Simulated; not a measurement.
K2NaCl3: what symmetry allows forces and stress to be

```
K Na Cl
1.0
    -2.20279    2.20279    9.16738
     2.20279   -2.20279    9.16738
     2.20279    2.20279   -9.16738
K Na Cl
2 1 3
Cartesian
  0.0000 0.0000 6.1285
  0.0000 0.0000 12.2063
  0.0000 0.0000 0.0000
  0.0000 0.0900 15.4395
  0.0000 0.0000 2.8952
  0.0000 0.0000 9.1674
```

Theory: DFT PBE, scalar-relativistic, plane waves, PAW.

Cutoff 420 eV; k points 8×8×8 on the computed 6-atom cell (Γ-centred); Gaussian smearing, width 0.02 eV; no spin polarisation.

This distorted cell has space group Cm, with 2 operations.

Problem. Without a calculation: in which directions can each atom feel a force?

Solution. A force must be left unchanged by every operation that keeps its atom in place, so it lies in the space that those operations leave fixed. Atoms that the group maps onto each other feel forces of one size.
```json
{"atom": "K1", "site symmetry": "m", "operations at the site": "2", "equivalent to atom": "1", "allowed force (Cartesian)": "in the plane normal to (1.00, 0.00, 0.00)"}
{"atom": "K2", "site symmetry": "m", "operations at the site": "2", "equivalent to atom": "2", "allowed force (Cartesian)": "in the plane normal to (1.00, 0.00, 0.00)"}
{"atom": "Na3", "site symmetry": "m", "operations at the site": "2", "equivalent to atom": "3", "allowed force (Cartesian)": "in the plane normal to (1.00, 0.00, 0.00)"}
{"atom": "Cl4", "site symmetry": "m", "operations at the site": "2", "equivalent to atom": "4", "allowed force (Cartesian)": "in the plane normal to (1.00, 0.00, 0.00)"}
{"atom": "Cl5", "site symmetry": "m", "operations at the site": "2", "equivalent to atom": "5", "allowed force (Cartesian)": "in the plane normal to (1.00, 0.00, 0.00)"}
{"atom": "Cl6", "site symmetry": "m", "operations at the site": "2", "equivalent to atom": "6", "allowed force (Cartesian)": "in the plane normal to (1.00, 0.00, 0.00)"}
```

That leaves 12 independent force components of 18, tied by 2 conditions that the forces sum to zero, so 10 remain. A relaxation in this cell that keeps the symmetry moves the atoms in these directions alone.

Problem. And the stress tensor?

Solution. It must be invariant under the point group, which leaves 4 independent components: xz, xy vanish.

Problem. Do the computed values obey this?

Solution. Yes. Forces (eV/Å):
```
K1   0.000  0.132  0.008
K2   0.000  0.003 -0.009
Na3  0.000  0.007  0.000
Cl4  0.000 -0.162 -0.017
Cl5  0.000  0.005  0.018
Cl6  0.000  0.014  0.001
```

Stress (GPa, compression positive, xx yy zz yz xz xy): 0.00 -0.03 0.08 0.01 0.00 0.00. The program imposes the same operations on density, forces and stress, so this confirms the analysis and is no independent test of the calculation.

The PBE single point behind this (6 atoms in its input) took 74 s (wall time) on one thread (processor not recorded). Command: `dft run input.yaml --threads 1 --pin off --max-ram 1331MiB --backend cpu --events-out ev --progress --plain --runs-dir out`. The program was a development build.
